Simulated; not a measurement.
Input and command of a calculation (plane waves; scalar-relativistic PAW potentials unless the input names others):

```yaml
crystal:
  lattice:
    - [3.4133174644, -1.6106013935, -0.3691538944]
    - [3.4133174644, 1.6106013935, -0.3691538944]
    - [-3.5885641086, 0.0, 5.4540706968]
  atoms:
    - { symbol: Na, position: [0.9907227882, 0.9907227882, 0.4800019781] }
    - { symbol: C, position: [0.9978585431, 0.9978585431, 0.9923235387] }
    - { symbol: "N", position: [0.1682242281, 0.1682242281, 0.227009902] }
    - { symbol: O, position: [0.8231954407, 0.8231954407, 0.7506655811] }
kpoints:
  mp_grid: { grid: [8, 8, 6] }
hamiltonian:
  xc: pbe
  dispersion: d3bj
scf:
  occupations: { method: gaussian, width: 0.05 }
  n_extra_bands: 8
output:
  forces: true
  eigenvalues: true
  stress: true
accuracy: low
```

```bash
dft run input.yaml --threads 1 --pin off --max-ram 2560MiB --backend cpu --events-out ev --progress --plain --runs-dir out
```

Abridged log:
```
scf.n_extra_bands = 8 over 12 filled bands (N_el = 24.0): the run solves 20 bands
Pseudopotentials: kind: paw
Pseudopotential: Na, paw, valence charge 9, recommended cutoff 420 eV (normal)
Pseudopotential: C, paw, valence charge 4, recommended cutoff 420 eV (normal)
Pseudopotential: N, paw, valence charge 5, recommended cutoff 420 eV (normal)
Pseudopotential: O, paw, valence charge 6, recommended cutoff 420 eV (normal)
Functional definition: PBE
Crystal: 4 atoms, lattice volume = 55.700 Å³
Basis set: ecut = 420 eV, 1089 PW (Γ), exchange–correlation on 54×54×90 points (8 copies of the dense FFT grid, shifted against one another)
Bands: 20, of which v1, the nominal top of the filled ones, is band 12 counted from 1 (11 counted from 0)
Symmetry: 2 space group operations
Space group: Cm (ITA 8), of the structure as read, at distance tolerance 3.8e-5 Å
k-points: 114 of 384 (time reversal used)
Initial density: superposition of atomic densities (neutral atoms: chi_scale 0, normalization atom), corrected by the library's trained network
Initial wavefunctions: pseudopotential atomic-orbital guess
Functional: x = pbe(κ = 0.804, μ = 0.21951497), c = pbe(β = 0.06672455)
SCF iter   1: F=—  HF=-2690.494334 eV  |F-HF|=—  |Δ(HF+E_count)|=         —  Δρ=1.47e-3  dr2=5.73e-4  ethr=1.77e-3  ⟨swp⟩=5.8  Hψ=11361  notcnv=0  defer=107
SCF iter   2: F=—  HF=-2690.495918 eV  |F-HF|=—  |Δ(HF+E_count)|=   1.58e-3  Δρ=6.77e-4  dr2=1.13e-4  ethr=2.39e-6  ⟨swp⟩=2.3  Hψ=4564  notcnv=0  defer=128
SCF iter   3: F=—  HF=-2690.496511 eV  |F-HF|=—  |Δ(HF+E_count)|=   5.93e-4  Δρ=4.57e-4  dr2=1.16e-4  ethr=4.70e-7  ⟨swp⟩=2.0  Hψ=2823  notcnv=0  defer=128
SCF iter   4: F=—  HF=-2690.496582 eV  |F-HF|=—  |Δ(HF+E_count)|=   7.06e-5  Δρ=1.86e-4  dr2=1.86e-5  ethr=4.70e-7  ⟨swp⟩=2.0  Hψ=2776  notcnv=0  defer=128
SCF iter   5: F=—  HF=-2690.496597 eV  |F-HF|=—  |Δ(HF+E_count)|=   1.49e-5  Δρ=4.89e-5  dr2=7.06e-7  ethr=7.75e-8  ⟨swp⟩=2.3  Hψ=2784  notcnv=0  defer=128
SCF iter   6: F=—  HF=-2690.496600 eV  |F-HF|=—  |Δ(HF+E_count)|=   2.87e-6  Δρ=2.20e-5  dr2=1.85e-7  ethr=2.94e-9  ⟨swp⟩=2.0  Hψ=2937  notcnv=0  defer=128
SCF iter   7: F=-2690.496600 eV  HF=-2690.496600 eV  |F-HF|=7.26e-9  |Δ(HF+E_count)|=   1.85e-7  Δρ=5.31e-6  dr2=6.00e-9  ethr=4.17e-10  ⟨swp⟩=8.8  Hψ=9670  notcnv=0
SCF 1 converged in 7 iterations: F = -2690.496600 eV  dr2 = 6.00e-9
SCF converged after 7 iterations
Free energy (F): -2690.496600 eV
Harris-Foulkes:  -2690.496600 eV  (|F-HF|=7.26e-9)
Internal energy: -2690.496600 eV  (E = F + TS)
E sigma→0 (E₀):  -2690.496600 eV
Fermi energy:    3.744785 eV
  E_disp       = -0.492394  (pairwise vdW)
--- Forces (eV/Å), atoms counted from 1 ---
  atom   1  Na     0.12516984     0.00000000     0.01547494
  atom   2  C      0.03801952     0.00000000     0.20591214
  atom   3  N     -0.31258589     0.00000000    -0.81245736
  atom   4  O      0.14943634     0.00000000     0.59112839
--- Stress (GPa, compression-positive) ---
       -2.392843       0.000000      -0.511621
        0.000000       4.165011       0.000000
       -0.511620       0.000000      -4.538289
  P = ⅓ Tr σ = -0.9220 GPa (-9.220 kbar)
```

Apart from outputs, the input differs from a reference run on usual settings in accuracy: not typed → "low"; scf.n_extra_bands: not typed → 8; basis.ecutwfc: 420 → not typed. The reference, at the same geometry (not necessarily relaxed), gave pressure -0.92 GPa, largest force 0.871 eV/Å, gap on the mesh 4.19 eV. This run converged in 7 SCF iterations (reference: 6) with an energy at zero smearing within 0.01 meV/atom of the reference's, pressure -0.92 GPa, largest force 0.871 eV/Å, gap on the mesh 4.19 eV. Its accuracy level is looser than usual, yet energy, pressure and forces hardly moved.

Time: 8.6 s on 1 thread of Arm Neoverse V2 (shared host), peak memory 0.4 GiB.